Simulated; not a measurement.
Input and command of a plane-wave DFT calculation:

```yaml
crystal:
  lattice:
    - [2.0588963, -5.39404481, 0.0]
    - [2.0588963, 5.39404481, 0.0]
    - [0.0, 0.0, 4.20268733]
  atoms:
    - { symbol: Rb, position: [0.63821008, 0.36178992, 0.2610599] }
    - { symbol: Rb, position: [0.36178992, 0.63821008, 0.7610599] }
    - { symbol: H, position: [0.96775165, 0.03224835, 0.39679226] }
    - { symbol: H, position: [0.03224835, 0.96775165, 0.89679226] }
    - { symbol: O, position: [0.9017909, 0.0982091, 0.23753985] }
    - { symbol: O, position: [0.0982091, 0.9017909, 0.73753985] }
basis:
  ecutwfc: 420
kpoints:
  mp_grid: { grid: [6, 6, 4] }
hamiltonian:
  xc: pbe
  dispersion: d3bj
scf:
  occupations: { method: gaussian, width: 0.1 }
output:
  forces: true
  stress: true
  eigenvalues: true
```

```bash
dft run input.yaml --threads 2 --pin off --max-ram 5120MiB --backend cpu --events-out ev --progress --plain --runs-dir out
```

Processor: Arm Neoverse V2, 2 threads, on a host shared with other jobs.

**Question.** Estimate time, memory and problem size.

**Answer.** About 3.5 s on 2 threads of Arm Neoverse V2, with other jobs on the host, peak memory 0.34 GiB. It solves 22 bands at 39 k points (the mesh reduced by the symmetry that the task leaves, which can be less than the crystal's) with about 1811 plane waves, in 6 SCF iterations.
